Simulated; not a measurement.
# KZn4P3: the band gap up the ladder of functionals

The task here is to estimate one member of a computed series from the others.

The runs shown are made with an electronic-structure code. PAW datasets, plane waves. Calculated at 0 K for a non-magnetic cell.

### The cell

The cell was relaxed beforehand with r2SCAN.

It is trigonal, R-3m (No. 166); conventional cell a = 4.017 Å, c = 34.217 Å, 19.92 Å³ an atom. Around K lie 6 P at 3.29 Å and 6 Zn at 3.59 Å; around Zn lie 4 P at 2.35–2.53 Å; around Zn lie 3 P at 2.35 Å; around P lie 4 Zn at 2.35 Å and 3 K at 3.29 Å; around P lie 6 Zn at 2.53 Å.

The structure in full:

```cif
data_structure
_symmetry_space_group_name_H-M 'R-3m:H'
_symmetry_Int_Tables_number 166
_cell_length_a 4.0165
_cell_length_b 4.0165
_cell_length_c 34.2171
_cell_angle_alpha 90.000
_cell_angle_beta 90.000
_cell_angle_gamma 120.000
_cell_volume 478.06
loop_
_atom_site_label
_atom_site_type_symbol
_atom_site_symmetry_multiplicity
_atom_site_Wyckoff_symbol
_atom_site_fract_x
_atom_site_fract_y
_atom_site_fract_z
_atom_site_occupancy
K1 K 3 b 0.66667 0.33333 0.83333 1
Zn1 Zn 6 c 0.33333 0.66667 0.97035 1
Zn2 Zn 6 c 0.33333 0.66667 0.75327 1
P1 P 6 c 0.33333 0.66667 0.90165 1
P2 P 3 a 0.00000 0.00000 0.00000 1
```

Set-up of the first run:

Input file input.yaml:

```yaml
crystal:
  lattice:
    - [2.0082707053, 1.1594756323, 11.4056961373]
    - [-2.0082707053, 1.1594756323, 11.4056961373]
    - [0.0, -2.3189512647, 11.4056961373]
  atoms:
    - { symbol: K, position: [0.5, 0.5, 0.5] }
    - { symbol: Zn, position: [0.3036788167, 0.3036788167, 0.3036788167] }
    - { symbol: Zn, position: [0.6963211833, 0.6963211833, 0.6963211833] }
    - { symbol: Zn, position: [0.0866001188, 0.0866001188, 0.0866001188] }
    - { symbol: Zn, position: [0.9133998812, 0.9133998812, 0.9133998812] }
    - { symbol: P, position: [0.2349830025, 0.2349830025, 0.2349830025] }
    - { symbol: P, position: [0.7650169975, 0.7650169975, 0.7650169975] }
    - { symbol: P, position: [0.0, 0.0, 0.0] }
kpoints:
  mp_grid: { grid: [8, 8, 8] }
  band_path:
    path:
      - [[0.0, 0.0, 0.0], [0.5, 0.5, 0.5], [0.8264438223272, 0.1735561776728, 0.5]]
      - [[0.5, -0.1735561776728, 0.1735561776728], [0.5, -3.224791080835e-17, -4.492725941784e-16], [0.0, 0.0, 0.0], [0.3367780888364, -0.3367780888364, -2.83792988091e-17]]
      - [[0.6632219111636, 2.941299093636e-16, 0.3367780888364], [0.5, 3.239486661471e-16, 0.5], [0.0, 0.0, 0.0]]
    npoints: 10
hamiltonian:
  xc: pbe
scf:
  occupations: { method: fermi_dirac, width: 0.02 }
  n_extra_bands: 6
output:
  forces: true
  stress: true
  eigenvalues: true
```

Started as:

```
> dft run input.yaml --threads 2 --pin off --max-ram 29491MiB --backend cpu --events-out ev --progress --plain --runs-dir out
```

Among the steps run: PBE band path; r2SCAN at the same geometry; HSE06; Single point with PBE0.

One of the session's tables, all rows but one given; the rest of the session is left out.

| level | gap (eV) |
| --- | --- |
| PBE | 0.48 |
| r2SCAN | ? |
| HSE06 | 1.22 |
| PBE0 | 1.88 |

Q: Estimate the row for r2SCAN from the others.

As computed: gap (eV): 0.73. In the column «gap (eV)» it lies between PBE (0.48) and HSE06 (1.22).

Meshes: PBE 8×8×8, r2SCAN 8×8×8, HSE06 4×4×4, PBE0 4×4×4

PBE reaches 40 % of the HSE06 value, and r2SCAN 60 %. PBE0 lies 0.67 eV above HSE06, which differs from it by screening the long-range exchange.

Caveats from the session: Warnings in the runs' records: stress exchange threshold loose, stress scf threshold loose.

Wall-clock times with 8 atoms in the input: PBE band structure, 18 s on 2 threads; r2SCAN single point, 30 s on 2 threads; HSE06 single point, 1.7 min on one NVIDIA H100 GPU, with 2 threads; PBE0 single point, 2 min on one NVIDIA H100 GPU, with 2 threads. They ran on 2 threads of AMD EPYC 7R13 (Zen 3), plus one NVIDIA H100 GPU for 2 of the runs. The times give a sense of scale, and aren't a controlled comparison. The hosts were shared, so the times are rough. The program was a development build.
